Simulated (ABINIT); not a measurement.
TlCl:

```xyz
2
Lattice="3.8340 0.0000 0.0000 0.0000 3.8340 0.0000 0.0000 0.0000 3.8340" Properties=species:S:1:pos:R:3 pbc="T T T"
Tl    0.0000    0.0000    0.0000
Cl    1.9170    1.9170    1.9170
```

Base run:

| Item | Value |
| --- | --- |
| Program | ABINIT 10.8.3 (patched build) |
| Functional | revPBE |
| Potentials or basis | PseudoDojo NC SR PBE v0.4.1 standard |
| Cutoff | 844 eV |
| k mesh | 5 × 5 × 5 |
| Occupations | fermi-dirac, width 0.05 eV |
| Spin | no spin polarisation |

Its results: band gap on the k mesh 3.00 eV, direct; pressure 2.8 GPa.

**Question.** The run is repeated on the same cell with these changes: functional from revPBE to PBE. What comes out?

**Answer.** Band gap on the k mesh 2.92 eV, direct; pressure 1.2 GPa.

PBE binds more tightly than revPBE, so the same cell stands under less pressure.

Caveats: spin-orbit coupling is left out, which as a rule narrows the gap of such compounds by several tenths of an eV; an odd mesh through Γ misses points on the zone boundary, where band edges often lie; the potentials were made for another functional, which shifts forces and pressure (some runs).

Wall time of the runs with 2 atoms in the input: PBE single point, 11 s on one thread of Arm Neoverse V2; revPBE single point, 15 s on one thread of Arm Neoverse V1. Launch command: `abinit run.abi > log 2>&1`. This isn't a like-for-like benchmark. The hosts were shared with other jobs.
